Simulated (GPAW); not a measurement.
The system is TiSe2.

```
Se Ti
1.0
     3.53600    0.00000    0.00000
    -1.76800    3.06227    0.00000
     0.00000    0.00000    6.00400
Se Ti
2 1
Cartesian
  1.7680 1.0208 4.4718
  0.0000 2.0415 1.5322
  0.0000 0.0000 0.0000
```

```yaml
Program: GPAW 26.7.0
Task: relaxation of cell and atoms
Functional: revPBE
Dispersion: D3(BJ)
Potentials_or_basis: the program's PAW data sets (release 1.2.1) made for this functional
Cutoff: 600 eV
Basis: pw
k_mesh: 6 × 6 × 3
Occupations: fermi-dirac, width 0.05 eV
Spin: no spin polarisation
```

At the start: pressure -2.9 GPa; volume 21.67 Å³/atom.

Problem. Where does the relaxation end?

Solution. Over 9 steps the energy falls by 22.9 meV/atom and the volume is 19.71 Å³/atom (-9.0 %); space group P-3m1 (No. 164, to 0.05 Å).

The path:
```tsv
step	energy change (eV)	largest force (eV/Å)	pressure (GPa)	volume (Å³)
1	0.0000	0.2118	-2.91	65.01
2	-0.0077	0.2275	-2.63	64.65
3	-0.0501	0.3283	1.02	60.24
4	-0.0535	0.2591	0.65	60.31
5	-0.0604	0.0248	-0.41	60.10
6	-0.0614	0.0542	-0.52	60.03
7	-0.0665	0.1470	-0.70	59.44
8	-0.0682	0.1014	-0.44	59.22
9	-0.0688	0.0137	-0.07	59.14
```

Final structure:
```xyz
3
Lattice="3.4500 0.0000 0.0000 -1.7250 2.9878 0.0000 0.0000 0.0000 5.7372" Properties=species:S:1:pos:R:3 pbc="T T T"
Se    1.7250    0.9959    4.1752
Se    0.0000    1.9918    1.5620
Ti    0.0000    0.0000    0.0000
```

Caveat: the real-space grid changes only in steps as the cell moves.

Cost: the revPBE+D3(BJ) cell relaxation behind this (3 atoms in its input) took 72 s of wall time on one thread of Intel Xeon 6975P-C (Granite Rapids). The host was shared, so the time is rough.
